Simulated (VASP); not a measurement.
# TiSi (Cmmm) in VASP: further runs

Runs on TiSi. Level: PBE. Tasks: single point.

All numbers are computed with VASP 6.6.1; they aren't measurements. Logs are shortened: lines on timing, memory, paths and dates and some standing lists are left out, and cuts for length are marked.

### Step 1. Starting point

The structure is orthorhombic, space group Cmmm (No. 65). Conventional cell: a = 3.632 Å, b = 4.235 Å, c = 3.804 Å, α = 90.00°, β = 90.00°, γ = 90.00°. Ti (site symmetry mmm) has 8 Si at 2.63 to 2.85 Å and 4 Ti at 2.79 Å as nearest neighbours. Si (site symmetry mmm) is surrounded by 8 Ti at 2.63 to 2.85 Å and 4 Si at 2.79 Å.

The cell comes from a database or a generator and needn't be the stable form of this composition.

### Step 2. Single point, PBE

The input, INCAR:

```
ADDGRID = F ; ALGO = Normal
EDIFF = 1E-6 ; ENCUT = 460
GGA = PE ; ISIF = 2
ISMEAR = -1 ; LASPH = T
LCHARG = F ; LREAL = F
LWAVE = F ; NELM = 100
PREC = Accurate ; SIGMA = 0.15
```

The input, KPOINTS:

```
k-points
0
Gamma
  12 12 9
```

The input, POSCAR:

```
TiSi
1.0
    1.8161780000     -2.1176240000      0.0000000000
    1.8161780000      2.1176240000      0.0000000000
    0.0000000000      0.0000000000      3.8039340000
Ti Si
1 1
Direct
    0.5000000000      0.5000000000      0.0000000000
    0.0000000000      0.0000000000      0.5000000000
```

Potentials or basis: VASP PAW PBE potentials, release 64 (Ti_sv, Si).

Run with:

```
> cat potpaw_PBE.64/Ti_sv/POTCAR potpaw_PBE.64/Si/POTCAR > POTCAR
> mpirun -np 1 vasp_std > vasp.out
```

OUTCAR:

```text
EDIFF = 1E-6
   ENCUT = 460
   GGA = PE
   ISIF = 2
   ISMEAR = -1
   LASPH = T
   LREAL = F
   NELM = 100
   PREC = Accurate

 Found    215 irreducible k-points:

 Following reciprocal coordinates:
            Coordinates               Weight
  0.000000  0.000000  0.000000      1.000000
  0.083333 -0.000000  0.000000      4.000000
  0.166667 -0.000000  0.000000      4.000000
  0.250000 -0.000000  0.000000      4.000000
  0.333333 -0.000000  0.000000      4.000000
  0.416667  0.000000  0.000000      4.000000
   k-points           NKPTS =    215   k-points in BZ     NKDIM =    215   number of bands    NBANDS=     12
   number of dos      NEDOS =    301   number of ions     NIONS =      2
   total plane-waves  NPLWV =  11200
   dimension x,y,z NGX =    20 NGY =   20 NGZ =   28
   dimension x,y,z NGXF=    40 NGYF=   40 NGZF=   56
   ions per type =               1   1
   NGX,Y,Z   is equivalent  to a cutoff of  11.92, 11.92, 12.24 a.u.
   NGXF,Y,Z  is equivalent  to a cutoff of  23.84, 23.84, 24.47 a.u.
 SYSTEM =  unknown system
   PREC   = accura    normal or accurate (medium, high low for compatibility)
   ISTART =      0    job   : 0-new  1-cont  2-samecut
   ICHARG =      2    charge: 1-file 2-atom 10-const
   ISPIN  =      1    spin polarized calculation?
   LNONCOLLINEAR =      F non collinear calculations
   LSORBIT =      F    spin-orbit coupling
   LASPH  =      T    aspherical Exc in radial PAW
   ENCUT  =  460.0 eV  33.81 Ry    5.81 a.u.   4.88  4.88  6.65*2*pi/ulx,y,z
   NELM   =    100;   NELMIN=  2; NELMDL= -5     # of ELM steps
   EDIFF  = 0.1E-05   stopping-criterion for ELM
   LREAL  =      F    real-space projection
[... 7 lines left out ...]
   TEBEG  =    0.0;   TEEND  =   0.0 temperature during run
   PSTRESS=    0.0 pullay stress
   NELECT =      16.0000    total number of electrons
   NUPDOWN=      -1.0000    fix difference up-down
   EMIN   =  10.00;   EMAX   =-10.00  energy-range for DOS
   EFERMI =   0.00;   METHOD = LEGACY
   ISMEAR =    -1;   SIGMA  =   0.15  broadening in eV -4-tet -1-fermi 0-gaus
   EFERMI_NEDOS =   21; number of points for ismear=-14 and -15
   IALGO  =     38    algorithm
   IMIX   =      4    mixing-type and parameters
     AMIX     =   0.40;   BMIX     =  1.00
     AMIX_MAG =   1.60;   BMIX_MAG =  1.00
  volume/ion in A,a.u.               =      14.63        98.73
  Fermi-wavevector in a.u.,A,eV,Ry     =   1.338725  2.529824 24.384157  1.792185
  Thomas-Fermi vector in A             =   2.467173
   LORBIT       =      0    0 simple, 1 ext, 2 COOP (PROOUT), +10 PAW based schemes
   GGA     = PE    functional components
   LHFCALC =     F    Hartree Fock is set to
   AEXX    =    0.0000 exact exchange contribution
   IVDW    =     0    specifies the selected vdW correction
   LEPSILON=     F    determine dielectric tensor
   LRPA    =     F    only Hartree local field effects (RPA)
 non-spin polarized calculation
  energy-cutoff  :      460.00
  volume of cell :       29.26
 maximum number of plane-waves:       672
   NGX =  9   NGY =  9   NGZ = 13

 number of electron      16.0000007 magnetization

 Free energy of the ion-electron system (eV)
  ---------------------------------------------------
  ext. energy  EPLUGINS =         0.00000000
  ---------------------------------------------------
  free energy    TOTEN  =       -14.36322081 eV

  energy without entropy =      -14.26991256  energy(sigma->0) =      -14.31656669

 E-fermi :  10.1228     XC(G=0): -11.7311

 val. band max:       10.1146470585   @ k =  -0.4167   0.2500   0.2222
 cond. band min:      10.1252907075   @ k =  -0.4167   0.3333   0.1111
 fundamental gap:      0.0106436490
 Fermi energy:        10.1227628044

 k-point     1 :       0.0000    0.0000    0.0000
  band No.  band energies     occupation
      1     -46.5806      2.00000
      2     -22.9857      2.00000
      3     -22.5792      2.00000
      4     -22.4727      2.00000
      5      -1.5997      2.00000
      6       7.7269      2.00000
      7       8.4473      1.99997
      8       8.9934      1.99893
      9      11.7843      0.00003
     10      12.4604      0.00000
     11      13.0293      0.00000
     12      15.2898      0.00000

 k-point     2 :       0.0833   -0.0000    0.0000
  band No.  band energies     occupation
      1     -46.5759      2.00000
      2     -22.9810      2.00000
      3     -22.5992      2.00000
      4     -22.4883      2.00000
      5      -1.4602      2.00000
      6       7.8368      2.00000
      7       8.3510      1.99999
      8       8.9904      1.99895
      9      11.9126      0.00001
     10      12.4862      0.00000
     11      12.8624      0.00000
     12      14.4792      0.00000

 k-point     3 :       0.1667   -0.0000    0.0000
  band No.  band energies     occupation
      1     -46.5633      2.00000
      2     -22.9680      2.00000
      3     -22.6808      2.00000
      4     -22.5031      2.00000
      5      -1.0469      2.00000
      6       8.0918      2.00000
      7       8.1074      2.00000
      8       8.8375      1.99962
      9      12.1803      0.00000
     10      12.5125      0.00000
     11      12.6514      0.00000
     12      13.0656      0.00000

 k-point     4 :       0.2500   -0.0000    0.0000
  band No.  band energies     occupation
      1     -46.5459      2.00000
      2     -22.9503      2.00000
      3     -22.8117      2.00000
      4     -22.5018      2.00000
      5      -0.3738      2.00000
      6       7.7491      2.00000
      7       7.8074      2.00000
      8       8.7171      1.99983
      9      12.1610      0.00000
     10      12.3248      0.00000
     11      12.5133      0.00000
     12      13.1647      0.00000

 k-point     5 :       0.3333   -0.0000    0.0000
  band No.  band energies     occupation
      1     -46.5285      2.00000
      2     -22.9455      2.00000
      3     -22.9325      2.00000
      4     -22.4952      2.00000
      5       0.5359      2.00000
      6       6.3578      2.00000
      7       7.5328      2.00000
      8       9.0155      1.99876
      9      11.8768      0.00002
     10      12.3927      0.00000
     11      12.9534      0.00000
     12      13.9276      0.00000

 k-point     6 :       0.4167    0.0000    0.0000
  band No.  band energies     occupation
      1     -46.5157      2.00000
      2     -23.0431      2.00000
      3     -22.9194      2.00000
      4     -22.4894      2.00000
      5       1.6307      2.00000
      6       4.8177      2.00000
      7       7.3436      2.00000
      8       9.2244      1.99500
      9      11.7920      0.00003
     10      12.4377      0.00000
     11      13.7364      0.00000
     12      14.8011      0.00000

 [... further k-points ...]
[... 5 lines left out ...]
  --------------------------------------------------------------------------------------
  -------------------------------------------------------------------------------------
  Total        0.0522483     -0.0331809      0.0169562      0.0000000      0.0000000      0.0000000
  in kB        2.8609636     -1.8168921      0.9284729      0.0000000      0.0000000      0.0000000
  external PRESSURE =       0.6575148 kB  Pullay stress =       0.0000000 kB

 VOLUME and BASIS-vectors are now :
 -----------------------------------------------------------------------------
  energy-cutoff  :      460.00
  volume of cell :       29.26
      direct lattice vectors                 reciprocal lattice vectors
     1.816178000 -2.117624000  0.000000000     0.275303412 -0.236113682  0.000000000
     1.816178000  2.117624000  0.000000000     0.275303412  0.236113682  0.000000000
     0.000000000  0.000000000  3.803934000     0.000000000  0.000000000  0.262885739

 POSITION                                       TOTAL-FORCE (eV/Angst)
 -----------------------------------------------------------------------------------
      1.81618      0.00000      0.00000         0.000000     -0.000000      0.000000
      0.00000      0.00000      1.90197         0.000000      0.000000      0.000000
 -----------------------------------------------------------------------------------
    total drift:                                0.000000      0.000000     -0.000000

  FREE ENERGIE OF THE ION-ELECTRON SYSTEM (eV)
  ---------------------------------------------------
  free  energy   TOTEN  =       -14.3632208129 eV

  energy  without entropy=      -14.2699125577  energy(sigma->0) =      -14.31656669
```

Run time: 20 s. Hardware: 1 thread of Intel Xeon 6975P-C (Granite Rapids), shared host; peak memory 0.18 GiB.

These settings aren't checked as converged: the numbers below hold their error.

Results:

```yaml
Free_energy: -14.3632 eV
Pressure: 0.1 GPa
Band_gap_on_the_k_mesh: none (metal or under the smearing width)
```

### Step 3. Single point, PBE

INCAR is that of step 2.

KPOINTS is that of step 2.

The input, POSCAR:

```
TiSi
1.0
    1.8161780000     -2.1176240000      0.0000000000
    1.8161780000      2.1176240000      0.0000000000
    0.0000000000      0.0000000000      3.8039340000
Ti Si
1 1
Direct
    0.4834930000      0.4984350000      0.0139910000
   -0.0019200000      0.0131110000      0.5008130000
```

Potentials or basis: VASP PAW PBE potentials, release 64 (Ti_sv, Si).

Run with:

```
> cat potpaw_PBE.64/Ti_sv/POTCAR potpaw_PBE.64/Si/POTCAR > POTCAR
> mpirun -np 1 vasp_std > vasp.out
```

OUTCAR:

```text
EDIFF = 1E-6
   ENCUT = 460
   GGA = PE
   ISIF = 2
   ISMEAR = -1
   LASPH = T
   LREAL = F
   NELM = 100
   PREC = Accurate

 Found    650 irreducible k-points:

 Following reciprocal coordinates:
            Coordinates               Weight
  0.000000  0.000000  0.000000      1.000000
  0.083333 -0.000000  0.000000      2.000000
 -0.000000  0.083333  0.000000      2.000000
  0.166667 -0.000000  0.000000      2.000000
 -0.000000  0.166667  0.000000      2.000000
  0.250000 -0.000000  0.000000      2.000000
   k-points           NKPTS =    650   k-points in BZ     NKDIM =    650   number of bands    NBANDS=     12
   number of dos      NEDOS =    301   number of ions     NIONS =      2
   total plane-waves  NPLWV =  11200
   dimension x,y,z NGX =    20 NGY =   20 NGZ =   28
   dimension x,y,z NGXF=    40 NGYF=   40 NGZF=   56
   ions per type =               1   1
   NGX,Y,Z   is equivalent  to a cutoff of  11.92, 11.92, 12.24 a.u.
   NGXF,Y,Z  is equivalent  to a cutoff of  23.84, 23.84, 24.47 a.u.
 SYSTEM =  unknown system
   PREC   = accura    normal or accurate (medium, high low for compatibility)
   ISTART =      0    job   : 0-new  1-cont  2-samecut
   ICHARG =      2    charge: 1-file 2-atom 10-const
   ISPIN  =      1    spin polarized calculation?
   LNONCOLLINEAR =      F non collinear calculations
   LSORBIT =      F    spin-orbit coupling
   LASPH  =      T    aspherical Exc in radial PAW
   ENCUT  =  460.0 eV  33.81 Ry    5.81 a.u.   4.88  4.88  6.65*2*pi/ulx,y,z
   NELM   =    100;   NELMIN=  2; NELMDL= -5     # of ELM steps
   EDIFF  = 0.1E-05   stopping-criterion for ELM
   LREAL  =      F    real-space projection
[... 7 lines left out ...]
   TEBEG  =    0.0;   TEEND  =   0.0 temperature during run
   PSTRESS=    0.0 pullay stress
   NELECT =      16.0000    total number of electrons
   NUPDOWN=      -1.0000    fix difference up-down
   EMIN   =  10.00;   EMAX   =-10.00  energy-range for DOS
   EFERMI =   0.00;   METHOD = LEGACY
   ISMEAR =    -1;   SIGMA  =   0.15  broadening in eV -4-tet -1-fermi 0-gaus
   EFERMI_NEDOS =   21; number of points for ismear=-14 and -15
   IALGO  =     38    algorithm
   IMIX   =      4    mixing-type and parameters
     AMIX     =   0.40;   BMIX     =  1.00
     AMIX_MAG =   1.60;   BMIX_MAG =  1.00
  volume/ion in A,a.u.               =      14.63        98.73
  Fermi-wavevector in a.u.,A,eV,Ry     =   1.338725  2.529824 24.384157  1.792185
  Thomas-Fermi vector in A             =   2.467173
   LORBIT       =      0    0 simple, 1 ext, 2 COOP (PROOUT), +10 PAW based schemes
   GGA     = PE    functional components
   LHFCALC =     F    Hartree Fock is set to
   AEXX    =    0.0000 exact exchange contribution
   IVDW    =     0    specifies the selected vdW correction
   LEPSILON=     F    determine dielectric tensor
   LRPA    =     F    only Hartree local field effects (RPA)
 non-spin polarized calculation
  energy-cutoff  :      460.00
  volume of cell :       29.26
 maximum number of plane-waves:       672
   NGX =  9   NGY =  9   NGZ = 13

 number of electron      16.0000003 magnetization

 Free energy of the ion-electron system (eV)
  ---------------------------------------------------
  ext. energy  EPLUGINS =         0.00000000
  ---------------------------------------------------
  free energy    TOTEN  =       -14.34411880 eV

  energy without entropy =      -14.25137824  energy(sigma->0) =      -14.29774852

 E-fermi :  10.1202     XC(G=0): -11.7293

 val. band max:       10.1195719943   @ k =   0.5000   0.2500   0.3333
 cond. band min:      10.1229098409   @ k =   0.2500  -0.4167  -0.3333
 fundamental gap:      0.0033378466
 Fermi energy:        10.1202200252

 k-point     1 :       0.0000    0.0000    0.0000
  band No.  band energies     occupation
      1     -46.5803      2.00000
      2     -22.9856      2.00000
      3     -22.5799      2.00000
      4     -22.4732      2.00000
      5      -1.5986      2.00000
      6       7.6924      2.00000
      7       8.4807      1.99996
      8       8.9871      1.99895
      9      11.7765      0.00003
     10      12.4572      0.00000
     11      13.0256      0.00000
     12      15.2953      0.00000

 k-point     2 :       0.0833   -0.0000    0.0000
  band No.  band energies     occupation
      1     -46.5756      2.00000
      2     -22.9809      2.00000
      3     -22.5999      2.00000
      4     -22.4888      2.00000
      5      -1.4592      2.00000
      6       7.7954      2.00000
      7       8.3906      1.99998
      8       8.9840      1.99897
      9      11.9027      0.00001
     10      12.4829      0.00000
     11      12.8593      0.00000
     12      14.4901      0.00000
[... 46 lines left out ...]
 k-point     6 :       0.2500   -0.0000    0.0000
  band No.  band energies     occupation
      1     -46.5456      2.00000
      2     -22.9501      2.00000
      3     -22.8125      2.00000
      4     -22.5023      2.00000
      5      -0.3731      2.00000
      6       7.6761      2.00000
      7       7.8770      2.00000
      8       8.7124      1.99983
      9      12.1452      0.00000
     10      12.3223      0.00000
     11      12.4971      0.00000
     12      13.1966      0.00000

 [... further k-points ...]
[... 5 lines left out ...]
  --------------------------------------------------------------------------------------
  -------------------------------------------------------------------------------------
  Total        0.1203216     -0.0161694      0.1050403     -0.0002239     -0.0001803     -0.0769768
  in kB        6.5884610     -0.8853878      5.7516993     -0.0122611     -0.0098720     -4.2150266
  external PRESSURE =       3.8182575 kB  Pullay stress =       0.0000000 kB

 VOLUME and BASIS-vectors are now :
 -----------------------------------------------------------------------------
  energy-cutoff  :      460.00
  volume of cell :       29.26
      direct lattice vectors                 reciprocal lattice vectors
     1.816178000 -2.117624000  0.000000000     0.275303412 -0.236113682  0.000000000
     1.816178000  2.117624000  0.000000000     0.275303412  0.236113682  0.000000000
     0.000000000  0.000000000  3.803934000     0.000000000  0.000000000  0.262885739

 POSITION                                       TOTAL-FORCE (eV/Angst)
 -----------------------------------------------------------------------------------
      1.78336      0.03164      0.05322         0.331810      0.000193     -0.414345
      1.83650     -2.08579      1.90506        -0.331810     -0.000193      0.414345
 -----------------------------------------------------------------------------------
    total drift:                                0.000022      0.000043      0.000362

  FREE ENERGIE OF THE ION-ELECTRON SYSTEM (eV)
  ---------------------------------------------------
  free  energy   TOTEN  =       -14.3441187955 eV

  energy  without entropy=      -14.2513782427  energy(sigma->0) =      -14.29774852
```

stdout:

```text
POSCAR found type information on POSCAR TiSi
 POSCAR found :  2 types and       2 ions
 scaLAPACK will be used
 LDA part: xc-table for (Slater+PW92), standard interpolation
 POSCAR, INCAR and KPOINTS ok, starting setup
 FFT: planning ... GRIDC
 FFT: planning ... GRID_SOFT
 FFT: planning ... GRID
 WAVECAR not read
 entering main loop
```

It took 57 s on 1 thread of Intel Xeon 6975P-C (Granite Rapids), shared host; peak memory 0.31 GiB.

The run converged, but some of its settings lie outside the range that counts as converged, so its numbers aren't taken as properties of the crystal.

What came out:

```yaml
Free_energy: -14.3441 eV
Pressure: 0.4 GPa
Largest_force: 0.531 eV/Å
Band_gap_on_the_k_mesh: none (metal or under the smearing width)
```
